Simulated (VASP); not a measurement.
Input of a VASP 6.6.1 run:

File INCAR:

```
PREC = Accurate
ENCUT = 400
EDIFF = 1E-6
ISMEAR = 1
SIGMA = 0.02
LREAL = False
LASPH = True
NELM = 80
ALGO = Fast
ISIF = 2
LWAVE = False
LCHARG = True
GGA = PS
LUSE_VDW = True
IVDW_NL = 2
BPARAM = 20.0
CPARAM = 0.0093
LELF = True
LVHAR = True
```

KPOINTS

```
Automatic mesh
0
Gamma
  10 10 10
```

File POSCAR:

```
HfB
1.0
   -0.0260140000      2.3160770000      2.2935450000
    2.2649900000      0.0108640000      2.2566660000
    2.3257540000      2.3399620000     -0.0499000000
Hf B
1 1
Direct
    0.5000000000      0.5000000000      0.5000000000
    0.0000000000      0.0000000000      0.0000000000
```

Potentials or basis: VASP PAW PBE potentials, release 64 (Hf_pv, B_s).

The run is started by

```sh
$ cat potpaw_PBE.64/Hf_pv/POTCAR potpaw_PBE.64/B_s/POTCAR > POTCAR
$ mpirun -np 1 vasp_std > vasp.out
```

Estimate the band gap on the k mesh.

none (metal or under the smearing width).

Estimate the pressure.

23.9 GPa.

Stress tensor (GPa, compression positive):
```
24.33 -1.27  1.77
-1.27 20.95  0.76
 1.77  0.76 26.28
```

Caveat: the PAW data sets were made with another functional, which shifts forces and pressure a little; pairwise dispersion overbinds metals, which lowers pressure and volume. The run has no spin-orbit coupling, so splittings on Hf are missing.

The VASP run behind this (2 atoms in its input) took 2.6 min of wall time on one MPI rank of Intel Xeon Platinum 8175M (Skylake/Cascade Lake). The host was shared with other jobs, which can slow a run.
